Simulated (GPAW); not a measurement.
# HoTe (Fm-3m) in GPAW: convergence with smearing width (eV)

Aim: find how far smearing width (eV) must go before the results for HoTe settle, at LDA. This setting moves, with any that are tied to it; all else stays.

Everything below comes from runs of GPAW 26.7.0. Logs are shortened: lines on timing, memory, paths and dates and some standing lists are left out, and cuts for length are marked. The log counts tension as positive stress, the text compression.

## 1. Starting point

It takes space group Fm-3m (No. 225, cubic). Conventional cell: a = 6.090 Å, b = 6.090 Å, c = 6.090 Å, α = 90.00°, β = 90.00°, γ = 90.00°. Ho (site symmetry m-3m) is surrounded by 6 Te at 3.04 Å. Around Te (site symmetry m-3m) lie 6 Ho at 3.04 Å.

## 2. With smearing width (eV) 0.5

run.py

```python
from ase.dft.bandgap import bandgap
from ase.io import read, write
from ase.units import GPa
from gpaw import GPAW, PW

atoms = read('HoTe.xyz')
atoms.set_initial_magnetic_moments([4.0, 0.0])

calc = GPAW(mode=PW(800),
            xc='LDA',
            kpts={'size': (6, 6, 6), 'gamma': True},
            occupations={'name': 'fermi-dirac', 'width': 0.5},
            nbands=27,
            convergence={'density': 1e-05, 'energy': 1e-05},
            maxiter=100,
            txt='gpaw.txt')
atoms.calc = calc
energy = atoms.get_potential_energy()
forces = atoms.get_forces()
stress = atoms.get_stress()
calc.write('gs.gpw')
write('result.traj', atoms)
print(f'Energy: {energy:.6f} eV')
print('Forces (eV/A):')
print(forces.round(4))
print('Stress (GPa):', (stress / GPa).round(3))
print('Moments:', calc.get_magnetic_moments().round(3))
print('Fermi level:', round(calc.get_fermi_level(), 4), 'eV')
print(f'Gap: {bandgap(calc)[0]:.4f} eV, direct: {bandgap(calc, direct=True)[0]:.4f} eV')
```

HoTe.xyz

```xyz
2
Lattice="0.0000000000 3.0450000000 3.0450000000 3.0450000000 0.0000000000 3.0450000000 3.0450000000 3.0450000000 0.0000000000" Properties=species:S:1:pos:R:3 pbc="T T T"
Ho     0.0000000000      0.0000000000      0.0000000000
Te     3.0450000000      3.0450000000      3.0450000000
```

Potentials or basis: the program's PAW data sets (release 1.2.1) made for this functional, pw.

The run is started by

```bash
> OMP_NUM_THREADS=1 python run.py
```

gpaw.txt:

```text
__  _  _
 | _ |_)|_||  |
 |__||  | ||/\| - 26.7.0

Input parameters:
  mode=PW(ecut=800.0),
  convergence={'density': 1e-05, 'energy': 1e-05},
  kpts=MonkhorstPack(size=(6, 6, 6), gamma=True),
  maxiter=100,
  nbands=27,
  occupations=Occupations(name='fermi-dirac', width=0.5),
  xc=XC(name='LDA')

Diagonalizing LCAO Hamiltonian
Converting LCAO to pw mode

                Te

       Ho

Atoms  # Å, Bohr magnetons
|   | symbol |        x |        y |        z |    initial magnetic moments |
|---|--------|----------|----------|----------|-----------------------------|
| 0 |     Ho | 0.000000 | 0.000000 | 0.000000 | ( 0.0000,  0.0000,  4.0000) |
| 1 |     Te | 3.045000 | 3.045000 | 3.045000 | ( 0.0000,  0.0000,  0.0000) |

Unit cell  # Å
| periodic |        x |        y |        z |  lengths |    angles |
|----------|----------|----------|----------|----------|-----------|
|      yes | 0.000000 | 3.045000 | 3.045000 | 4.306280 | 60.000000 |
|      yes | 3.045000 | 0.000000 | 3.045000 | 4.306280 | 60.000000 |
|      yes | 3.045000 | 3.045000 | 0.000000 | 4.306280 | 60.000000 |

Number of symmetries: 48
Symmetry operations  # r_c * U_cc + t_c -> r_c
|    | kind |            matrix            |
|----|------|------------------------------|
|  0 |  σ   |  1, 0, 0,  1, 0,-1,  1,-1, 0 |
|  1 |  C2  |  1, 0, 0,  1,-1, 0,  1, 0,-1 |
|  2 |  E   |  1, 0, 0,  0, 1, 0,  0, 0, 1 |
|  3 |  σ   |  1, 0, 0,  0, 0, 1,  0, 1, 0 |
|  4 |  C4  |  1, 0,-1,  1, 0, 0,  1,-1, 0 |
|  5 |  S6  |  1, 0,-1,  1,-1, 0,  1, 0, 0 |
|  6 |  σ   |  1, 0,-1,  0, 1,-1,  0, 0,-1 |
|  7 |  C3  |  1, 0,-1,  0, 0,-1,  0, 1,-1 |
|  8 |  S6  |  1,-1, 0,  1, 0, 0,  1, 0,-1 |
|  9 |  C4  |  1,-1, 0,  1, 0,-1,  1, 0, 0 |
| 10 |  C3  |  1,-1, 0,  0,-1, 1,  0,-1, 0 |
| 11 |  σ   |  1,-1, 0,  0,-1, 0,  0,-1, 1 |
| 12 |  σ   |  0, 1, 0,  1, 0, 0,  0, 0, 1 |
| 13 |  C4  |  0, 1, 0,  0, 1,-1, -1, 1, 0 |
[... 182 lines left out ...]
|iter:  12| |  -12.109168 | -6.52 | -3.84 |  +3.2893|
|iter:  13| |  -12.108933 | -7.22 | -3.72 |  +3.2895|
|iter:  14| |  -12.108734 | -7.42c| -4.13 |  +3.2895|
|iter:  15| |  -12.108775c| -8.82c| -4.77 |  +3.2895|
|iter:  16| |  -12.108770c| -8.96c| -5.58c|  +3.2896|

Converged in 16 steps
Energy contributions relative to reference atoms: (reference = -527724.631817)

Energy contributions:
  Kinetic:         -23.358526
  Coulomb:          21.500532
  Zero:              0.892224
  External:          0.000000
  Xc:               -9.636480
  Entropy:          -3.013040
  Spinorbit:         0.000000
  ----------------------------
  Free energy:     -13.615290
  Extrapolated:    -12.108770

dipole moment: (-30.783502, -30.783502, -30.783502)  # |e|*Ang

Total magnetic moment: (0.000000, 0.000000, 3.289554)

Local magnetic moments
|        x |        y |         z |
|----------|----------|-----------|
| 0.000000 | 0.000000 |  3.266079 |  # Ho   0
| 0.000000 | 0.000000 | -0.008417 |  # Te   1

Fermi level: 8.671
Eigenvalues  # (at kpt = [0.000, 0.000, 0.000])
| band index |      eig [eV] | occ [0-1] |      eig [eV] | occ [0-1] |
|------------|---------------|-----------|---------------|-----------|
|          0 |       -39.372 |     1.000 |       -38.012 |     1.000 |
|        ... |               |           |               |           |
|          6 |         5.859 |     0.996 |         6.840 |     0.975 |
|          7 |         5.859 |     0.996 |         6.840 |     0.975 |
|          8 |         6.196 |     0.993 |         8.540 |     0.565 |
|          9 |         6.256 |     0.992 |         8.658 |     0.506 |
|         10 |         6.256 |     0.992 |         8.658 |     0.506 |
|         11 |         6.256 |     0.992 |         8.658 |     0.506 |
|         12 |         7.607 |     0.894 |         9.060 |     0.315 |
|         13 |         7.607 |     0.894 |         9.060 |     0.315 |
|         14 |         7.607 |     0.894 |         9.060 |     0.315 |
|         15 |         9.472 |     0.168 |         9.655 |     0.123 |
|         16 |         9.472 |     0.168 |         9.655 |     0.123 |
|         17 |         9.472 |     0.168 |         9.655 |     0.123 |
|         18 |        10.277 |     0.039 |        10.520 |     0.024 |
|         19 |        10.277 |     0.039 |        10.520 |     0.024 |
|         20 |        10.543 |     0.023 |        10.628 |     0.020 |
|        ... |               |           |               |           |
|         26 |        21.092 |     0.000 |        21.423 |     0.000 |

No gap
No difference between direct/indirect transitions

Forces  # eV/Ang
|       x |        y |        z |
|---------|----------|----------|
| 0.00000 | -0.00000 |  0.00000 |  # Ho   0
| 0.00000 | -0.00000 | -0.00000 |  # Te   1

Stress tensor  # eV/Ang^3
|         x |         y |         z |
|-----------|-----------|-----------|
| -0.004762 |  0.000000 |  0.000000 |
|  0.000000 | -0.004762 | -0.000000 |
|  0.000000 | -0.000000 | -0.004762 |

# Writing to gs.gpw (mode='')
```

stdout:

```text
Energy: -12.108770 eV
Forces (eV/A):
[[ 0. -0.  0.]
 [ 0. -0. -0.]]
Stress (GPa): [-0.763 -0.763 -0.763 -0.     0.     0.   ]
Moments: [ 3.266 -0.008]
Fermi level: 8.6712 eV
Gap: 0.0000 eV, direct: 0.0000 eV
```

It took 77 s on 1 thread of Arm Neoverse V2, shared host; peak memory 0.25 GiB.

Results:

* Free energy: -13.6153 eV
* Pressure: 0.8 GPa
* Band gap on the k mesh: none (metal or under the smearing width)
* Net moment: 3.29 μB per cell
* Site moments: Ho +3.27; Te -0.01 μB

## 3. With smearing width (eV) 0.3

run.py, as its differences from that of step 2:

```diff
@@ -11,3 +11,3 @@
             kpts={'size': (6, 6, 6), 'gamma': True},
-            occupations={'name': 'fermi-dirac', 'width': 0.5},
+            occupations={'name': 'fermi-dirac', 'width': 0.3},
             nbands=27,
```

HoTe.xyz is that of step 2.

Potentials or basis: the program's PAW data sets (release 1.2.1) made for this functional, pw.

The run is started by

```bash
> OMP_NUM_THREADS=1 python run.py
```

It took 80 s on 1 thread of Arm Neoverse V2, shared host; peak memory 0.25 GiB.

Results:

* Free energy: -12.5014 eV
* Pressure: 0.3 GPa
* Band gap on the k mesh: none (metal or under the smearing width)
* Net moment: 3.34 μB per cell
* Site moments: Ho +3.34; Te -0.01 μB

## 4. With smearing width (eV) 0.2

run.py, as its differences from that of step 3:

```diff
@@ -11,3 +11,3 @@
             kpts={'size': (6, 6, 6), 'gamma': True},
-            occupations={'name': 'fermi-dirac', 'width': 0.3},
+            occupations={'name': 'fermi-dirac', 'width': 0.2},
             nbands=27,
```

HoTe.xyz is that of step 3.

The run is started by

```bash
> OMP_NUM_THREADS=1 python run.py
```

Run time: 81 s. Hardware: 1 thread of Arm Neoverse V2, shared host; peak memory 0.25 GiB.

Results (log left out):

* Free energy: -11.9938 eV
* Pressure: 0.1 GPa
* Band gap on the k mesh: none (metal or under the smearing width)
* Net moment: 3.32 μB per cell
* Site moments: Ho +3.33; Te -0.01 μB

## 5. With smearing width (eV) 0.15

run.py, as its differences from that of step 4:

```diff
@@ -11,3 +11,3 @@
             kpts={'size': (6, 6, 6), 'gamma': True},
-            occupations={'name': 'fermi-dirac', 'width': 0.2},
+            occupations={'name': 'fermi-dirac', 'width': 0.15},
             nbands=27,
```

HoTe.xyz is that of step 4.

The run is started by

```bash
> OMP_NUM_THREADS=1 python run.py
```

Wall time 79 s (1 thread of Arm Neoverse V2, shared host); peak memory 0.25 GiB.

Results (log left out):

- Free energy: -11.7511 eV
- Pressure: 0.0 GPa
- Band gap on the k mesh: none (metal or under the smearing width)
- Net moment: 3.31 μB per cell
- Site moments: Ho +3.33; Te -0.01 μB

## 6. With smearing width (eV) 0.1

run.py, as its differences from that of step 5:

```diff
@@ -11,3 +11,3 @@
             kpts={'size': (6, 6, 6), 'gamma': True},
-            occupations={'name': 'fermi-dirac', 'width': 0.15},
+            occupations={'name': 'fermi-dirac', 'width': 0.1},
             nbands=27,
```

HoTe.xyz is that of step 5.

Potentials or basis: the program's PAW data sets (release 1.2.1) made for this functional, pw.

The run is started by

```bash
> OMP_NUM_THREADS=1 python run.py
```

It took 82 s on 1 thread of Arm Neoverse V2, shared host; peak memory 0.25 GiB.

Results (log left out):

```
Free energy            : -11.5193 eV
Pressure               : -0.2 GPa
Band gap on the k mesh : none (metal or under the smearing width)
Net moment             : 3.30 μB per cell
Site moments           : Ho +3.33; Te -0.01 μB
```

## 7. With smearing width (eV) 0.05

run.py, as its differences from that of step 6:

```diff
@@ -11,3 +11,3 @@
             kpts={'size': (6, 6, 6), 'gamma': True},
-            occupations={'name': 'fermi-dirac', 'width': 0.1},
+            occupations={'name': 'fermi-dirac', 'width': 0.05},
             nbands=27,
```

HoTe.xyz is that of step 6.

The run is started by

```bash
> OMP_NUM_THREADS=1 python run.py
```

Wall time 86 s (1 thread of Arm Neoverse V2, shared host); peak memory 0.25 GiB.

The run converged. Its results:

* Free energy: -11.3081 eV
* Pressure: -0.5 GPa
* Band gap on the k mesh: none (metal or under the smearing width)
* Net moment: 3.30 μB per cell
* Site moments: Ho +3.33; Te -0.00 μB

## 8. With smearing width (eV) 0.025

run.py, as its differences from that of step 7:

```diff
@@ -11,3 +11,3 @@
             kpts={'size': (6, 6, 6), 'gamma': True},
-            occupations={'name': 'fermi-dirac', 'width': 0.05},
+            occupations={'name': 'fermi-dirac', 'width': 0.025},
             nbands=27,
```

HoTe.xyz is that of step 7.

The run is started by

```bash
> OMP_NUM_THREADS=1 python run.py
```

Run time: 86 s. Hardware: 1 thread of Arm Neoverse V2, shared host; peak memory 0.25 GiB.

Results (log left out):

```yaml
Free_energy: -11.2212 eV
Pressure: -0.7 GPa
Band_gap_on_the_k_mesh: none (metal or under the smearing width)
Net_moment: 3.30 μB per cell
Site_moments: Ho +3.34; Te -0.00 μB
```

## 9. With smearing width (eV) 0.01

run.py, as its differences from that of step 8:

```diff
@@ -11,3 +11,3 @@
             kpts={'size': (6, 6, 6), 'gamma': True},
-            occupations={'name': 'fermi-dirac', 'width': 0.025},
+            occupations={'name': 'fermi-dirac', 'width': 0.01},
             nbands=27,
```

HoTe.xyz is that of step 8.

Potentials or basis: the program's PAW data sets (release 1.2.1) made for this functional, pw.

The run is started by

```bash
> OMP_NUM_THREADS=1 python run.py
```

It took 85 s on 1 thread of Arm Neoverse V2, shared host; peak memory 0.25 GiB.

It converged, with:

| Quantity | Value |
| --- | --- |
| Free energy | -11.1832 eV |
| Pressure | -0.8 GPa |
| Band gap on the k mesh | none (metal or under the smearing width) |
| Net moment | 3.31 μB per cell |
| Site moments | Ho +3.34; Te -0.00 μB |

## 10. The series at a glance

```csv
smearing width (eV),"energy less the tightest run, at zero smearing (meV/atom)",pressure (GPa),largest site moment (μB),SCF cycles,CPU time (s),peak memory (GiB)
0.5,-467.65,0.76,3.27,16,77,0.25
0.3,-273.03,0.34,3.34,17,80,0.25
0.2,-163.36,0.14,3.33,17,81,0.25
0.15,-110.27,0.00,3.33,17,79,0.25
0.1,-60.75,-0.18,3.33,17,82,0.25
0.05,-19.27,-0.46,3.33,18,86,0.25
0.025,-5.11,-0.65,3.34,18,86,0.25
0.01,0.00,-0.75,3.34,18,85,0.25
```

Against the tightest run, the largest site moment stays within 0.02 μB from 0.3 on. Not settled before the last step: the energy (to 1 meV/atom), the pressure (to 0.1 GPa). Narrower smearing needs a denser k mesh, so at a fixed mesh the narrowest width isn't the most accurate. The tightest run that finished is the yardstick and may itself not be fully converged.

Caveats: one-centre terms of the f shell are cut off; the magnetic or orbital state may not be the lowest; spin-orbit coupling is left out, which moves the levels of the heavy elements; without U or exact exchange the f levels are misplaced, which can close gaps and shift moments and volumes.
